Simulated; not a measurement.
RbH:

```
Rb H
1.0
     0.00000    3.01850    3.01850
     3.01850    0.00000    3.01850
     3.01850    3.01850    0.00000
Rb H
1 1
Direct
  0.00000 0.00000 0.00000
  0.50000 0.50000 0.50000
```

Base run:

| Quantity | Value |
| --- | --- |
| Program | unnamed code |
| Functional | PBEsol |
| Potentials or basis | all-electron LAPW, scalar-relativistic |
| Cutoff | 108 eV (chosen from the basis error) |
| Basis error allowed | 0.001 eV/atom |
| k mesh | 8 × 8 × 8 |
| Occupations | fermi-dirac, width 0.05 eV |
| Spin | no spin polarisation |

Its results: band gap on the k mesh 2.73 eV, direct; pressure -0.6 GPa.

Problem. The run is repeated on the same cell with these changes: functional from PBEsol to PBE. What comes out?

Solution. Band gap on the k mesh 2.92 eV, direct; pressure 0.1 GPa.

PBE binds less tightly than PBEsol, so the same cell stands under more pressure.

Time and hardware: of two timed runs behind this (inputs of 2 atoms), the shorter needed 3.4 s of wall time and the longer 3.7 s, on one thread of Arm Neoverse V1. The hosts were shared, and the program was a development build.
